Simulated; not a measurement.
# NiTe: starts and ends of a spin-polarised SCF

Aim: see which self-consistent states NiTe reaches from different starts at one fixed geometry, and which of them is lowest. NiTe is taken in its deposited structure (space group P6_3/mmc), 4 atoms in the cell. Source: COD entry 1538627, which need not be the ambient phase.

Program: an electronic-structure code. Level of theory: DFT LDA, PAW, plane waves, scalar-relativistic. These are calculated values, not measurements.

### Step 1. The starting structure

Symmetry: P6_3/mmc, No. 194, hexagonal system. The conventional cell has a = 3.980 Å, b = 3.980 Å, c = 5.380 Å, α = 90.00°, β = 90.00°, γ = 120.00°. Around Ni (site symmetry -3m) lie 6 Te at 2.66 Å and 2 Ni at 2.69 Å. Te (site symmetry -6m2) is surrounded by 6 Ni at 2.66 Å.

Structure file:

```
CELL_PARAMETERS angstrom
3.98000 0.00000 0.00000
-1.99000 3.44678 0.00000
0.00000 0.00000 5.38000
ATOMIC_POSITIONS crystal
Ni 0.00000 0.00000 0.00000
Ni 0.00000 0.00000 0.50000
Te 0.33333 0.66667 0.25000
Te 0.66667 0.33333 0.75000
```

In tables a label like Te4 counts atoms in the order of input.yaml; a structure file may count by element.

Planned first: parallel moments, plain SCF; opposed moments +-, plain SCF; no spin polarisation; spin on, no moments given (the program may seed its own), plain SCF. What is tried next depends on their ends.

A plain SCF has the search for lower states switched off and ends at the first converged state. 

Moments by site are taken inside atomic spheres; the rest lies between them.

### Step 2. Parallel moments, plain SCF

input.yaml reads:

```yaml
crystal:
  lattice:
    - [3.97999952, 0.0, 0.0]
    - [-1.98999976, 3.44678069, 0.0]
    - [0.0, 0.0, 5.38]
  atoms:
    - { symbol: Ni, position: [0.0, 0.0, 0.0], spin: 2.0 }
    - { symbol: Ni, position: [0.0, 0.0, 0.5], spin: 2.0 }
    - { symbol: Te, position: [0.33333333, 0.66666667, 0.25] }
    - { symbol: Te, position: [0.66666667, 0.33333333, 0.75] }
magnetization:
  spin_polarized: true
hamiltonian:
  xc: lda
  pseudopotentials: { kind: paw }
basis:
  ecutwfc: 420
kpoints:
  mp_grid: { grid: [6, 6, 4] }
scf:
  occupations: { method: gaussian, width: 0.05 }
  lower_state_search: "off"
output:
  forces: true
  stress: true
```

What it wrote, cut to the lines that bear on the results:

```text
[...]
Pseudopotentials: kind: paw
Pseudopotential: Ni, paw, valence charge 18, recommended cutoff 420 eV (normal), Ni.paw
Pseudopotential: Te, paw, valence charge 16, recommended cutoff 420 eV (normal), Te.paw
Functional definition: SPW92
[...]
Crystal: 4 atoms, lattice volume = 73.804 Å³
Basis set: ecut = 420 eV, 1445 PW (Γ)
Bands: 44, of which v1, the nominal top of the filled ones, is band 34 counted from 1 (33 counted from 0)
Symmetry: 24 space group operations
Space group: P63/mmc (ITA 194), of the structure as read, at distance tolerance 4.2e-5 Å
Magnetic group: BNS 194.263 (UNI 1493), of the structure as read, at distance tolerance 4.2e-5 Å
k-points: 21 of 144
[...]
Starting moments: Σ|m| = 4 μB on 2 of 4 sites
[...]
SCF iter   1: F=—  HF=-25203.939700 eV  |F-HF|=—  |Δ(HF+E_count)|=         —  Δρ=2.12e-1 (↑4.57e-2 ↓2.12e-1)  dr2=2.15e1  dr2_m=1.08e1  M=0.697 μB ∫|m|=0.749 μB  β_m=0.30  ethr=3.10e-3  ⟨swp⟩=7.4  Hψ=7405  notcnv=0  defer=9
[...]
spin=Collinear: Kerker preconditioning applied to the charge; magnetization (m = ρ↑ − ρ↓) channel mixes plain (no charge-response kernel on spin).
[...]
spin=Collinear: Resta preconditioning applied to the charge; magnetization (m = ρ↑ − ρ↓) channel mixes plain (no charge-response kernel on spin).
spin-set hold released at iteration 2 (the charge has settled, or the pull on large starting moments outlasts its swing): the magnetisation degrees of freedom join the quasi-Newton model from the next iteration; the mixer history was flushed
[...]
SCF iter  14: F=-25201.914917 eV  HF=-25201.914917 eV  |F-HF|=9.09e-11  |Δ(HF+E_count)|=   2.25e-9  Δρ=5.35e-7 (↑5.35e-7 ↓2.44e-7)  dr2=2.16e-10  dr2_m=6.05e-11  M=-0.000 μB ∫|m|=0.000 μB  ethr=3.59e-11  ⟨swp⟩=2.0  Hψ=5218  notcnv=0
WARN: the starting moments were not kept: the SCF closed with an absolute magnetisation of 4.1e-5 μB, where they sum to 4 μB in size (2 sites). That is at most 0.1 of that sum. Measured as dr2_m measures the in/out step, that magnetisation stands 1.1e-9 eV from none, at or under the [...]
SCF converged after 14 iterations
Magnetization: -0.0000 μB (34.0000 up, 34.0000 down)
Absolute magnetization: 0.0000 μB (∫|ρ↑−ρ↓|, with the PAW one-centre terms)
Spin contamination: 0.0000 ħ² per cell (⟨S²⟩ above its minimum at these occupations)
Per-site moments (μB) at R_I (Å): [(-1.480948804628283e-5, 1.098300678588604), (-1.4809488046414344e-5, 1.098300678588604), (-3.249830660304777e-6, 1.098300678588604), (-3.2498306604344873e-6, 1.098300678588604)]
Free energy (F): -25201.914917 eV
[...]
E sigma→0 (E₀):  -25201.911522 eV
Entropy (-TS):   -0.006789 eV (-1.697 meV/atom)
Fermi energy:    14.229037 eV
[...]
--- Forces (eV/Å), atoms counted from 1 ---
  atom   1  Ni    -0.00000000    -0.00000000    -0.00000000
  atom   2  Ni    -0.00000000     0.00000000     0.00000000
  atom   3  Te     0.00000000     0.00000000    -0.00000000
  atom   4  Te    -0.00000000    -0.00000000     0.00000000
[...]
--- Stress (GPa, compression-positive) ---
       -6.338574       0.000000       0.000000
        0.000000      -6.338574      -0.000000
        0.000000      -0.000000      -9.449805
  P = ⅓ Tr σ = -7.3757 GPa (-73.757 kbar)
```

It took 4.8 s on 2 threads of an Arm CPU, shared host; peak memory 0.4 GiB.

Result: non-magnetic, no gap on the k-mesh.

### Step 3. Opposed moments +-, plain SCF

input.yaml, as its differences from that of step 2:

```diff
@@ -7,3 +7,3 @@
     - { symbol: Ni, position: [0.0, 0.0, 0.0], spin: 2.0 }
-    - { symbol: Ni, position: [0.0, 0.0, 0.5], spin: 2.0 }
+    - { symbol: Ni, position: [0.0, 0.0, 0.5], spin: -2.0 }
     - { symbol: Te, position: [0.33333333, 0.66666667, 0.25] }
```

What it wrote, cut to the lines that bear on the results:

```text
[... 10 lines as in an earlier run ...]
Symmetry: 12 space group operations
Space group: P-3m1 (ITA 164), of the structure as read, at distance tolerance 4.2e-5 Å
Magnetic group: BNS 194.269 (UNI 1499), of the structure as read, at distance tolerance 4.2e-5 Å
k-points: 24 of 144
[... 8 lines as in an earlier run ...]
Starting moments: Σ|m| = 4 μB on 2 of 4 sites
Starting magnetic order: altermagnet, g-wave, bulk spin-momentum locking; spin-degenerate planes through Γ normal to [0 0 1], [1 -1 0], [1 2 0], [2 1 0] of the run's lattice
[... 2 lines as in an earlier run ...]
SCF iter   1: F=—  HF=-25203.909583 eV  |F-HF|=—  |Δ(HF+E_count)|=         —  Δρ=1.54e-1 (↑1.54e-1 ↓1.54e-1)  dr2=2.17e1  dr2_m=1.09e1  M=-0.000 μB ∫|m|=0.711 μB  β_m=0.30  ethr=3.10e-3  ⟨swp⟩=6.2  Hψ=8016  notcnv=0  defer=27
[...]
[... 1 line as in an earlier run ...]
[...]
[... 1 line as in an earlier run ...]
[...]
SCF iter  19: F=-25201.914917 eV  HF=-25201.914917 eV  |F-HF|=9.02e-10  |Δ(HF+E_count)|=  3.57e-10  Δρ=6.19e-7 (↑5.78e-7 ↓6.19e-7)  dr2=8.75e-10  dr2_m=8.22e-12  M=-0.000 μB ∫|m|=0.000 μB  ethr=7.43e-12  ⟨swp⟩=1.6  Hψ=4462  notcnv=0
WARN: the starting moments were not kept: the SCF closed with an absolute magnetisation of 1.2e-5 μB, where they sum to 4 μB in size (2 sites). That is at most 0.1 of that sum. Measured as dr2_m measures the in/out step, that magnetisation stands 1.0e-10 eV from none, at or under the [...]
SCF converged after 19 iterations
Magnetization: -0.0000 μB (34.0000 up, 34.0000 down)
Absolute magnetization: 0.0000 μB (∫|ρ↑−ρ↓|, with the PAW one-centre terms)
Spin contamination: 0.0000 ħ² per cell (⟨S²⟩ above its minimum at these occupations)
Per-site moments (μB) at R_I (Å): [(-4.316208448172203e-6, 1.098300678588604), (-4.65892907398975e-6, 1.098300678588604), (-8.823859674907324e-7, 1.098300678588604), (-8.823859674839328e-7, 1.098300678588604)]
Free energy (F): -25201.914917 eV
[...]
E sigma→0 (E₀):  -25201.911522 eV
Entropy (-TS):   -0.006789 eV (-1.697 meV/atom)
Fermi energy:    14.229044 eV
[... 27 lines left out: energy terms, forces, stress ...]
```

It took 6.1 s on 2 threads of an Arm CPU, shared host; peak memory 0.42 GiB.

The run ends in the same state as step 2 (non-magnetic); it took 19 iterations.

### Step 4. No spin polarisation

input.yaml, as its differences from that of step 3:

```diff
@@ -6,8 +6,6 @@
   atoms:
-    - { symbol: Ni, position: [0.0, 0.0, 0.0], spin: 2.0 }
-    - { symbol: Ni, position: [0.0, 0.0, 0.5], spin: -2.0 }
+    - { symbol: Ni, position: [0.0, 0.0, 0.0] }
+    - { symbol: Ni, position: [0.0, 0.0, 0.5] }
     - { symbol: Te, position: [0.33333333, 0.66666667, 0.25] }
     - { symbol: Te, position: [0.66666667, 0.33333333, 0.75] }
-magnetization:
-  spin_polarized: true
 hamiltonian:
```

What it wrote, cut to the lines that bear on the results:

```text
[... 9 lines as in an earlier run ...]
Bands: 39, of which v1, the nominal top of the filled ones, is band 34 counted from 1 (33 counted from 0)
[... 10 lines as in an earlier run ...]
[...]
[... 2 lines as in an earlier run ...]
SCF iter   1: F=—  HF=-25201.932229 eV  |F-HF|=—  |Δ(HF+E_count)|=         —  Δρ=1.67e-2  dr2=1.03e-1  ethr=1.77e-3  ⟨swp⟩=6.4  Hψ=3071  notcnv=0
[...]
SCF iter   8: F=-25201.914917 eV  HF=-25201.914917 eV  |F-HF|=2.98e-10  |Δ(HF+E_count)|=   4.78e-8  Δρ=2.92e-6  dr2=2.29e-9  ethr=1.47e-10  ⟨swp⟩=3.5  Hψ=3225  notcnv=0
[...]
SCF converged after 8 iterations
Free energy (F): -25201.914917 eV
[...]
E sigma→0 (E₀):  -25201.911522 eV
Entropy (-TS):   -0.006789 eV (-1.697 meV/atom)
Fermi energy:    14.229023 eV
[... 27 lines left out: energy terms, forces, stress ...]
```

Run time: 1.6 s. Hardware: 2 threads of an Arm CPU, shared host; peak memory 0.36 GiB.

The run ends in the same state as step 2 (non-magnetic); it took 8 iterations.

### Step 5. Spin on, no moments given (the program may seed its own), plain SCF

input.yaml, as its differences from that of step 4:

```diff
@@ -23 +23,3 @@
   stress: true
+magnetization:
+  spin_polarized: true
```

What it wrote, cut to the lines that bear on the results:

```text
[... 9 lines as in an earlier run ...]
Bands: 41, of which v1, the nominal top of the filled ones, is band 34 counted from 1 (33 counted from 0)
[... 10 lines as in an earlier run ...]
[...]
[... 2 lines as in an earlier run ...]
SCF iter   1: F=—  HF=-25207.988049 eV  |F-HF|=—  |Δ(HF+E_count)|=         —  Δρ=1.17e-1 (↑1.17e-1 ↓1.17e-1)  dr2=3.76e1  dr2_m=0.00e0  M=0.000 μB ∫|m|=0.000 μB  β_m=0.30  ethr=3.10e-3  ⟨swp⟩=6.2  Hψ=3075  notcnv=0  defer=2
[...]
[... 1 line as in an earlier run ...]
[...]
SCF iter  15: F=-25201.914917 eV  HF=-25201.914917 eV  |F-HF|=8.01e-8  |Δ(HF+E_count)|=   8.93e-9  Δρ=6.14e-6 (↑6.14e-6 ↓6.14e-6)  dr2=8.48e-8  dr2_m=0.00e0  M=0.000 μB ∫|m|=0.000 μB  ethr=1.47e-10  ⟨swp⟩=3.9  Hψ=2442  notcnv=0
[...]
this state was not tested for a lower state beside it, because too few of the mixer's solves of this state at the end of the SCF gave a reading for the test (the SCF was short, the solves that were read can be of a state that the SCF has left, the mixer's history had been emptied shortly [...]
SCF converged after 15 iterations
Magnetization: 0.0000 μB (34.0000 up, 34.0000 down)
Absolute magnetization: 0.0000 μB (∫|ρ↑−ρ↓|)
Spin contamination: 0.0000 ħ² per cell (⟨S²⟩ above its minimum at these occupations)
Per-site moments (μB) at R_I (Å): [(0.0, 1.098300678588604), (0.0, 1.098300678588604), (0.0, 1.098300678588604), (0.0, 1.098300678588604)]
Free energy (F): -25201.914917 eV
[...]
E sigma→0 (E₀):  -25201.911522 eV
Entropy (-TS):   -0.006790 eV (-1.697 meV/atom)
Fermi energy:    14.228949 eV
[... 27 lines left out: energy terms, forces, stress ...]
```

Run time: 3.3 s. Hardware: 2 threads of an Arm CPU, shared host; peak memory 0.39 GiB.

This is the state of step 2 again (non-magnetic), after 15 iterations.

[end of part 1 of 2]
